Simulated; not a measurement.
## Mo: energy along a strain

Mo, Im-3m, a = 3.160 Å. The program: PBE, PAW, 420 eV, Γ-centred 26×26×26 mesh on 1 atom, Gaussian smearing 0.15 eV; no spin polarisation. Cell vectors (Å): -1.580 1.580 1.580; 1.580 -1.580 1.580; 1.580 1.580 -1.580. The cell is strained by x per cent times the pattern (0 0 0 0 1 0) in the order xx yy zz yz xz xy (engineering shears), with fractional coordinates held. y is the free energy over the start, V0 = 15.784 Å³/atom. Symmetry makes y even in x.

| x (%) | y (meV/atom) |
| --- | --- |
| -2.00 | 1.98 |
| -1.00 | 0.50 |
| 0.00 | 0.00 |
| 0.25 | ? |
| 0.50 | 0.12 |
| 0.75 | 0.28 |
| 1.25 | 0.77 |
| 1.50 | 1.12 |
| 1.75 | 1.52 |

Task: Fit y = c2 x² + c4 x⁴ to the other rows, get the stiffness along the pattern, and predict the missing energy.

Result: Least squares on the rows shown. y = 0.4976 x² − 0.0005646 x⁴. The clamped-ion stiffness p·C·p = 2 × 4.976 eV × 160.2 / 15.784 Å³ = 101 GPa, which is C55 in these axes (C44 of the cubic crystal). At x = 0.25 the fit asked for gives 0.03 meV/atom. The run gave 0.03 meV/atom, the same to the digits shown.

Cost: 9 runs of about 1.5 core-minutes in all, on Intel Xeon 6975P-C (Granite Rapids) (shared hosts).